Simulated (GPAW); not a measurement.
SnS2 (Berndtite-2T):

```
CELL_PARAMETERS angstrom
3.63900 0.00000 0.00000
-1.81950 3.15147 0.00000
0.00000 0.00000 5.86800
ATOMIC_POSITIONS crystal
Sn 0.00000 0.00000 0.00000
S 0.66667 0.33333 0.75000
S 0.33333 0.66667 0.25000
```

| Item | Value |
| --- | --- |
| Program | GPAW 26.7.0 |
| Task | relaxation of cell and atoms |
| Functional | revPBE |
| Dispersion | D3 |
| Potentials or basis | the program's PAW data sets (release 1.2.1) made for this functional |
| Cutoff | 600 eV |
| Basis | pw |
| k mesh | 6 × 6 × 3 |
| Occupations | fermi-dirac, width 0.05 eV |
| Spin | no spin polarisation |

At the start: pressure 2.8 GPa; volume 22.43 Å³/atom.

Problem. How do energy, volume and symmetry change on relaxing?

Solution. Over 7 steps the energy falls by 6.6 meV/atom and the volume is 23.15 Å³/atom (+3.2 %); space group P-3m1 (No. 164, to 0.05 Å).

Step by step:
```tsv
step	energy change (eV)	largest force (eV/Å)	pressure (GPa)	volume (Å³)
1	0.0000	0.2726	2.77	67.30
2	-0.0076	0.1697	2.09	67.67
3	-0.0174	0.0856	0.34	68.75
4	-0.0179	0.0928	0.20	68.89
5	-0.0195	0.0697	-0.12	69.36
6	-0.0199	0.0310	-0.09	69.46
7	-0.0199	0.0079	0.00	69.44
```

Final structure:
```yaml
crystal:
  lattice:
    - [3.68710, 0.00000, 0.00000]
    - [-1.84355, 3.19312, 0.00000]
    - [0.00000, 0.00000, 5.89822]
  atoms:
    - { symbol: Sn, position: [0.00000, 0.00000, 0.00000] }
    - { symbol: S, position: [0.66667, 0.33333, 0.74966] }
    - { symbol: S, position: [0.33333, 0.66667, 0.25034] }
```

Caveat: the real-space grid changes only in steps as the cell moves.

Time and hardware: the revPBE+D3 cell relaxation behind this (3 atoms in its input) needed 81 s on one thread of Intel Xeon Platinum 8488C (Sapphire Rapids). The host was shared with other jobs, which can slow a run.
